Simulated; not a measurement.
# MnPSe3 (R-3): band structure with PBEsol

Aim: the band structure of MnPSe3 with PBEsol.

Program: an electronic-structure code. These are calculated values, not measurements. Logs are shortened: lines on timing, memory, paths and dates and some standing lists are left out, and cuts for length are marked.

## Step 1: The crystal as given

The structure is trigonal, space group R-3 (No. 148). Conventional cell: a = 6.400 Å, b = 6.400 Å, c = 20.716 Å, α = 90.00°, β = 90.00°, γ = 120.00°. Around Se (site symmetry 1) lie 1 P at 2.19 Å. Around Mn (site symmetry 3) lie 6 Se at 2.73 to 2.74 Å. Around P (site symmetry 3) lie 3 Se at 2.19 Å and 1 P at 2.22 Å.

The cell is a database's computed one.

## Step 2: Band structure, PBEsol, collinear spin, ferromagnetic start

Contents of input.yaml:

```yaml
crystal:
  lattice:
    - [3.1997804373, 1.8473940968, 6.9054975756]
    - [-3.1997804373, 1.8473940968, 6.9054975756]
    - [0.0, -3.6947881936, 6.9054975756]
  atoms:
    - { symbol: Se, position: [0.2505862, 0.91106699, 0.58485607] }
    - { symbol: Se, position: [0.91106699, 0.58485607, 0.2505862] }
    - { symbol: Se, position: [0.58485607, 0.2505862, 0.91106699] }
    - { symbol: Se, position: [0.7494138, 0.08893301, 0.41514393] }
    - { symbol: Se, position: [0.08893301, 0.41514393, 0.7494138] }
    - { symbol: Se, position: [0.41514393, 0.7494138, 0.08893301] }
    - { symbol: Mn, position: [0.16761714, 0.16761714, 0.16761714], spin: 4.0 }
    - { symbol: Mn, position: [0.83238286, 0.83238286, 0.83238286], spin: 4.0 }
    - { symbol: P, position: [0.44642061, 0.44642061, 0.44642061] }
    - { symbol: P, position: [0.55357939, 0.55357939, 0.55357939] }
hamiltonian:
  xc: pbesol
  pseudopotentials: { kind: paw }
magnetization:
  spin_polarized: true
kpoints:
  mp_grid: { grid: [4, 4, 4] }
  band_path:
    path:
      - [[0.0, 0.0, 0.0], [0.5, 0.0, 0.0], [0.5, 0.2143797947, -0.2143797947]]
      - [[0.7856202053, 0.5, 0.2143797947], [0.5, 0.5, 0.5], [0.0, 0.0, 0.0], [0.3571898974, 0.0, -0.3571898974]]
      - [[0.6428101026, 0.3571898974, 0.0], [0.5, 0.5, 0.0], [0.6428101026, 0.6428101026, 0.2143797947], [0.5, 0.5, 0.5]]
      - [[0.5, 0.0, 0.0], [0.7856202053, 0.3571898974, 0.3571898974]]
    npoints: 10
scf:
  occupations: { method: fermi_dirac, width: 0.05 }
  n_extra_bands: 25
output:
  forces: true
  stress: true
  eigenvalues: true
  fatbands: true
  write_density: true
  write_potential: true
  elf: true
  volumetric_format: npy
```

Potentials or basis: built-in PAW.

On the command line:

```
> dft run input.yaml --threads 4 --pin off --max-ram 11264MiB --backend cpu --events-out ev --progress --plain --runs-dir out
```

Standard output:

```text
Warning: RAYON_NUM_THREADS=4 ignored (pool sized by the plan → 4); use --threads N
scf.n_extra_bands = 25 over 68 filled bands (N_el = 136.0): the run solves 93 bands
Engine: dft, x86_64-unknown-linux-gnu
Pseudopotentials: kind: paw
Pseudopotential: Se, paw, valence charge 16, recommended cutoff 420 eV (normal), Se.paw
Pseudopotential: Mn, paw, valence charge 15, recommended cutoff 420 eV (normal), Mn.paw
Pseudopotential: P, paw, valence charge 5, recommended cutoff 420 eV (normal), P.paw
Functional definition: PBEsol
  exchange = pbesol_x
  correlation = pbesol_c
Crystal: 10 atoms, lattice volume = 244.921 Å³
Basis set: ecut = 420 eV, 4769 PW (Γ), exchange–correlation on 108×108×108 points (8 copies of the dense FFT grid, shifted against one another)
Bands: 93, of which v1, the nominal top of the filled ones, is band 68 counted from 1 (67 counted from 0)
Symmetry: 6 space group operations
[... 60 lines left out ...]
  E_aug_tail   = -0.003508  (compensation charges beyond the density's cutoff)
  E_ewald      = -12888.232221
  E_core_change = 6.482195  (= ΣΔE_core)
  E_smearing   = -0.012531  (= −TS)
  E_closure    = 0.000000  (closes the sum)
  Σ components = -41764.701682   (vs F -41764.701682, Δ=0.00e0)
--- Forces (eV/Å), atoms counted from 1 ---
  atom   1  Se    -0.30941552    -0.00279905    -0.14443552
  atom   2  Se     0.15228371     0.26936122    -0.14443552
  atom   3  Se     0.15713180    -0.26656218    -0.14443552
  atom   4  Se     0.30941552     0.00279905     0.14443552
  atom   5  Se    -0.15228371    -0.26936122     0.14443552
  atom   6  Se    -0.15713180     0.26656218     0.14443552
  atom   7  Mn     0.00000000     0.00000000    -0.00590306
  atom   8  Mn    -0.00000000    -0.00000000     0.00590306
  atom   9  P      0.00000000     0.00000000     0.05580652
  atom  10  P     -0.00000000    -0.00000000    -0.05580652
  max |Σ_I F_I| component: 5.67e-17 eV/Å
--- Stress (GPa, compression-positive) ---
       -1.418426       0.000000      -0.000000
       -0.000000      -1.418426       0.000000
       -0.000000       0.000000      -1.355142
  P = ⅓ Tr σ = -1.3973 GPa (-13.973 kbar)
--- Band table (eV; the first three rows and the last of 28) ---
  k-point 0 ↑: bands = ["-73.8761", "-73.8759", "-42.7627", "-42.7627", "-42.7601", "-42.7601", "-42.7313", "-42.7310", "-40.5739", "-40.5738", "-40.5734", "-40.5734", "-40.5734", "-40.5734", "-40.5082", "-40.5080", "-40.5080", "-40.5080", "-40.5079", "-40.5079", "-40.5047", "-40.5047", "-40.5047", "-40.5047", "-40.5042", "-40.5041", "-40.3357", "-40.3356", "-40.3356", "-40.3353", "-40.3353", "-40.3352", "-40.3341", "-40.3339", "-40.3338", "-40.3338", "-40.3337", "-40.3337", "-8.6675", "-7.4875", "-5.8909", "-5.8909", "-5.7334", "-5.7334", "-3.7091", "-1.6382", "0.6645", "1.2191", "1.2191", "1.8918", "1.8918", "2.9818", "3.6598", "3.8954", "3.8954", "3.9251", "3.9251", "4.1782", "4.6146", "4.6146", "4.7393", "4.7393", "4.8803", "4.8803", "4.9934", "5.0386", "5.2793", "6.0871", "6.0871", "6.7290", "6.7290", "7.2632", "7.2632", "8.4828", "8.9041", "9.6727", "9.6727", "10.1985", "11.0728", "11.0728", "11.3133", "11.6921", "12.5819", "12.5819", "12.6575", "12.6575", "13.6261", "13.7775", "15.3016", "15.3016", "15.5181", "15.5181", "15.6691"]
  k-point 1 ↑: bands = ["-73.8761", "-73.8759", "-42.7628", "-42.7624", "-42.7604", "-42.7600", "-42.7312", "-42.7310", "-40.5740", "-40.5740", "-40.5734", "-40.5733", "-40.5733", "-40.5732", "-40.5082", "-40.5081", "-40.5080", "-40.5080", "-40.5079", "-40.5079", "-40.5047", "-40.5047", "-40.5047", "-40.5047", "-40.5042", "-40.5041", "-40.3357", "-40.3355", "-40.3355", "-40.3354", "-40.3353", "-40.3353", "-40.3340", "-40.3339", "-40.3338", "-40.3338", "-40.3337", "-40.3337", "-8.5832", "-7.4293", "-6.1458", "-5.9360", "-5.8291", "-5.8036", "-3.4350", "-1.5426", "0.8407", "1.2590", "1.4535", "1.7014", "2.2653", "3.2808", "3.6147", "3.7700", "3.8294", "3.9509", "4.0964", "4.1822", "4.2528", "4.4247", "4.5173", "4.5360", "4.7781", "4.8532", "4.9080", "5.2931", "5.3787", "5.6147", "5.7957", "6.5669", "6.7484", "6.9530", "7.2465", "9.1893", "9.2839", "9.7125", "9.8681", "10.1031", "10.8024", "11.1163", "11.3139", "11.4804", "12.5616", "12.6973", "13.0491", "13.2711", "13.8643", "14.0029", "14.1685", "14.5265", "14.6435", "15.2004", "15.4810"]
  k-point 2 ↑: bands = ["-73.8761", "-73.8760", "-42.7628", "-42.7619", "-42.7608", "-42.7599", "-42.7312", "-42.7311", "-40.5741", "-40.5741", "-40.5734", "-40.5733", "-40.5732", "-40.5731", "-40.5082", "-40.5081", "-40.5080", "-40.5079", "-40.5079", "-40.5079", "-40.5048", "-40.5047", "-40.5047", "-40.5047", "-40.5041", "-40.5041", "-40.3357", "-40.3356", "-40.3355", "-40.3354", "-40.3353", "-40.3353", "-40.3339", "-40.3339", "-40.3338", "-40.3338", "-40.3338", "-40.3338", "-8.4865", "-7.3647", "-6.3809", "-5.9756", "-5.9360", "-5.8726", "-3.1850", "-1.4395", "1.0211", "1.3563", "1.6745", "1.9011", "2.6622", "2.7847", "3.5389", "3.6108", "3.6675", "3.8585", "3.8702", "3.9732", "4.1817", "4.5341", "4.5789", "4.6353", "4.7816", "4.8853", "4.9467", "5.0608", "5.3149", "5.6113", "5.9440", "6.3912", "6.6589", "7.1068", "7.2886", "9.1408", "9.3304", "9.4149", "9.9414", "9.9759", "10.2407", "11.3367", "11.5803", "11.9554", "12.1721", "12.3514", "12.9549", "13.7968", "13.8158", "14.2261", "14.3598", "14.6034", "14.6126", "15.0886", "15.4177"]
  k-point 13 ↓: bands = ["-69.2676", "-69.2674", "-40.5629", "-40.5628", "-40.5625", "-40.5625", "-40.5624", "-40.5624", "-40.4960", "-40.4959", "-40.4957", "-40.4957", "-40.4957", "-40.4957", "-40.4914", "-40.4914", "-40.4914", "-40.4914", "-40.4910", "-40.4909", "-40.3207", "-40.3206", "-40.3206", "-40.3204", "-40.3204", "-40.3204", "-40.3187", "-40.3187", "-40.3185", "-40.3185", "-40.3184", "-40.3184", "-38.2301", "-38.2301", "-38.2264", "-38.2264", "-38.2010", "-38.1997", "-8.5197", "-7.4935", "-5.8014", "-5.8014", "-5.6326", "-5.6326", "-3.4764", "-1.6048", "0.9889", "1.4939", "1.4939", "2.0252", "2.0252", "3.4651", "4.1908", "4.5159", "4.7561", "4.7561", "4.8879", "4.9778", "4.9778", "5.5197", "5.5197", "5.9840", "5.9840", "8.3696", "8.5465", "8.5465", "8.8154", "8.8154", "8.9826", "9.0176", "9.3892", "9.3892", "9.5707", "9.5866", "9.5866", "10.1661", "10.1661", "10.5426", "11.3624", "11.3624", "12.2285", "12.6099", "13.2954", "13.2954", "13.6914", "13.6914", "13.9083", "14.0181", "14.9882", "15.2269", "15.2269", "15.7704", "15.7704"]
```

rho_z.tsv:

```text
# z_ang	rho[e/angstrom^3]	rho_spin[e/angstrom^3]
# format = dft-planar-average/11
# lattice	3.199780437	1.847394097	6.905497576
# lattice	-3.199780437	1.847394097	6.905497576
# lattice	0.000000000	-3.694788194	6.905497576
# sites	10
# site	34	-2.113393511	-0.014888057	12.060515461
# site	34	1.043803320	1.837696497	12.060515461
# site	34	1.069590191	-1.822808440	12.060515461
# site	34	2.113393511	0.014888057	8.655977266
# site	34	-1.043803320	-1.837696497	8.655977266
# site	34	-1.069590191	1.822808440	8.655977266
# site	25	0.000000000	0.000000000	3.472439262
# site	25	0.000000000	-0.000000000	17.244053465
# site	15	0.000000000	-0.000000000	9.248269320
# site	15	0.000000000	0.000000000	11.468223407
0.000000	3.111881e-1	1.787065e-2
0.145034	3.350879e-1	1.899204e-2
0.290067	4.033848e-1	2.259192e-2
0.435101	5.018203e-1	2.936115e-2
0.580135	6.024388e-1	4.025885e-2
0.725168	6.750562e-1	5.588443e-2
[... 46 lines left out ...]
7.541750	4.033848e-1	2.259192e-2
7.686783	3.350879e-1	1.899204e-2
```

Run time: 21 s. Hardware: 4 threads of AMD EPYC 9R45 (Zen 5), shared host; peak memory 2.2 GiB.

What came out:

```
Free energy             : -41764.7017 eV
Pressure                : -1.4 GPa
Largest force           : 0.341 eV/Å
Band gap along the path : none (metal or under the smearing width)
Net moment              : 9.94 μB per cell
Absolute moment         : 9.94 μB per cell
Site moments            : Se +0.05; Mn +4.29; P +0.03 μB
```

Forces on the atoms (eV/Å):
```
Se  -0.309 -0.003 -0.144
Se   0.152  0.269 -0.144
Se   0.157 -0.267 -0.144
Se   0.309  0.003  0.144
Se  -0.152 -0.269  0.144
Se  -0.157  0.267  0.144
Mn   0.000  0.000 -0.006
Mn   0.000  0.000  0.006
P    0.000  0.000  0.056
P    0.000  0.000 -0.056
```

Levels at the corners of the path, in eV from the Fermi level:
Spin up:
```csv
point,band 70,band 71,band 72,band 73,band 74,band 75,band 76,band 77
Γ,-0.74,-0.74,-0.21,-0.21,1.01,1.43,2.20,2.20
L,-1.08,-0.81,-0.36,-0.18,1.67,1.86,1.95,2.47
B1,-1.13,-0.77,-0.37,-0.01,1.21,1.64,2.08,2.33
B,-1.13,-0.77,-0.37,-0.01,1.21,1.64,2.08,2.33
Z,-0.97,-0.97,-0.22,-0.22,1.38,1.40,2.46,2.46
Γ,-0.74,-0.74,-0.21,-0.21,1.01,1.43,2.20,2.20
X,-1.17,-0.61,-0.50,0.04,1.15,1.62,2.08,2.23
Q,-1.17,-0.61,-0.50,0.04,1.15,1.62,2.08,2.23
F,-1.20,-0.84,-0.25,-0.13,1.54,1.87,2.14,2.63
P1,-1.08,-0.88,-0.28,-0.18,1.65,1.86,2.15,2.62
Z,-0.97,-0.97,-0.22,-0.22,1.38,1.40,2.46,2.46
L,-1.08,-0.81,-0.36,-0.18,1.67,1.86,1.95,2.47
P,-1.08,-0.88,-0.28,-0.18,1.65,1.86,2.15,2.62
```
Spin down:
```
point  band 59  band 60  band 61  band 62  band 63  band 64  band 65  band 66  band 67  band 68
    Γ    -2.06    -1.92    -1.92    -1.44    -1.44     0.88     1.08     1.08     1.36     1.36
    L    -2.26    -2.12    -1.82    -1.78    -1.52     0.30     0.69     1.12     1.28     1.49
   B1    -2.19    -1.93    -1.81    -1.75    -1.44     0.01     0.78     0.84     1.20     1.46
    B    -2.19    -1.93    -1.81    -1.75    -1.44     0.01     0.78     0.84     1.20     1.46
    Z    -2.49    -1.95    -1.95    -1.49    -1.49     0.90     1.08     1.08     1.35     1.35
    Γ    -2.06    -1.92    -1.92    -1.44    -1.44     0.88     1.08     1.08     1.36     1.36
    X    -2.17    -2.00    -1.76    -1.73    -1.39    -0.04     0.75     0.84     1.19     1.39
    Q    -2.17    -2.00    -1.76    -1.73    -1.39    -0.04     0.75     0.84     1.19     1.39
    F    -2.45    -2.04    -1.83    -1.75    -1.61     0.30     0.70     1.15     1.31     1.47
   P1    -2.49    -1.97    -1.88    -1.77    -1.65     0.36     0.72     1.15     1.31     1.43
    Z    -2.49    -1.95    -1.95    -1.49    -1.49     0.90     1.08     1.08     1.35     1.35
    L    -2.26    -2.12    -1.82    -1.78    -1.52     0.30     0.69     1.12     1.28     1.49
    P    -2.49    -1.97    -1.88    -1.77    -1.65     0.36     0.72     1.15     1.31     1.43
```

Caveat: the magnetic or orbital state may not be the lowest; semilocal functionals often make such compounds metallic where correlation or magnetic order opens a gap, which also shifts bond lengths; only a ferromagnetic start was run, and an antiferromagnetic order may lie lower in energy; the PAW data sets come from PBE, with cores solved anew for the run's functional, which leaves a small shift of forces and pressure.
